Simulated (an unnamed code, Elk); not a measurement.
**Mg (I4/mmm): two all-electron programs compared**

```xyz
1
Lattice="-1.8360 1.8360 1.6794 1.8360 -1.8360 1.6794 1.8360 1.8360 -1.6794" Properties=species:S:1:pos:R:3 pbc="T T T"
Mg    0.0000    0.0000    0.0000
```

Cell and positions are as listed in the database, not relaxed. Both programs use LDA, scalar-relativistic bands, a 12×12×12 mesh for the density and a 20×20×20 mesh for the levels. Elk 11.2.3 with local patches: APW+lo, RKmax 7.5, extra and conduction local orbitals on the fine mesh. The unnamed code: LAPW with a basis error target of 1 meV/atom.

Task: How do the interband spectra along x compare, as means of ε₂ over windows of 3 eV (independent particles; Gaussian lines of σ = 0.15 eV in the unnamed code, Lorentzian lines of half width 0.11 eV in Elk)?

Result: 

```
window (eV)   Elk  unnamed  unnamed/Elk
     3 to 6  0.37    0.26        0.72
     6 to 9  0.07    0.05           –
    9 to 12  0.03    0.02           –
   12 to 15  0.02    0.02           –
   15 to 18  0.01    0.01           –
   18 to 21  0.01    0.01           –
   21 to 24  0.01    0.01           –
   24 to 27  0.01    0.01           –
```

Lorentzian tails move some weight between windows, most of all next to a gap or a strong peak.

Caveats: these sums move with the mesh, by several per cent and more for small sheets; Fermi surface not resolved by the mesh.

Wall-clock: LDA band structure in the unnamed code, 71 s, on one thread of Arm Neoverse V1. Time covers all that its run computed. The hosts were shared, and the unnamed code was a development build.
